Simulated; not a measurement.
Input and command of a calculation (plane waves; scalar-relativistic PAW potentials unless the input names others):

```yaml
crystal:
  lattice:
    - [1.6051187225, 0.0, -4.2720903381]
    - [0.0, 4.1105485099, 0.0]
    - [11.107805424, 0.0, 1.6982463554]
  atoms:
    - { symbol: In, position: [0.625267136, 0.0, 0.3858026583] }
    - { symbol: In, position: [-0.174732864, 0.5, 0.8858026583] }
    - { symbol: In, position: [-0.225267136, 0.0, 0.6141973417] }
    - { symbol: In, position: [0.574732864, 0.5, 0.1141973417] }
    - { symbol: Se, position: [-0.0755982824, 0.0, 0.1547212196] }
    - { symbol: Se, position: [0.1244017176, 0.5, 0.6547212196] }
    - { symbol: Se, position: [0.4755982824, 0.0, 0.8452787804] }
    - { symbol: Se, position: [0.2755982824, 0.5, 0.3452787804] }
basis:
  ecutwfc: 420
kpoints:
  mp_grid: { grid: [6, 7, 3] }
hamiltonian:
  xc: lda+u
scf:
  occupations: { method: gaussian, width: 0.05 }
  max_iter: 100
output:
  forces: true
  eigenvalues: true
  stress: true
```

```bash
dft run input.yaml --threads 2 --pin off --max-ram 5120MiB --backend cpu --events-out ev --progress --plain --runs-dir out
```

Question: What is wrong with this input?

Answer: The program refuses it, because of an unknown functional (hamiltonian.xc: "pbesol" → "lda+u"). With the sound run's settings it is accepted.

Abridged log:
```
Error: YAML parse error: error: line 20 column 7: hamiltonian.xc: unknown variant `lda+u`, expected one of `lda`, `lda-pw`, `pw92`, `pbe`, `pbesol`, `rpbe`, `revpbe`, `blyp`, `pbe0`, `revpbe0`, `b3lyp`, `b3lyp5`, `hse06`, `wpbeh`, `hiss`, `lc_wpbe`, `cam_b3lyp`, `hf`, `r2scan`, `r2scanh`, `r2scan0`, `r2scan50`
  --> <input>:20:7
   |
18 |   mp_grid: { grid: [6, 7, 3] }
19 | hamiltonian:
20 |   xc: lda+u
   |       ^ hamiltonian.xc: unknown variant `lda+u`, expected one of `lda`, `lda-pw`, `pw92`, `pbe`, `pbesol`, `rpbe`, `revpbe`, `blyp`, `pbe0`, `revpbe0`, `b3lyp`, `b3lyp5`, `hse06`, `wpbeh`, `hiss`, `lc_wpbe`, `cam_b3lyp`, `hf`, `r2scan`, `r2scanh`, `r2scan0`, `r2scan50`
21 | scf:
22 |   occupations: { method: gaussian, width: 0.05 }
   |
```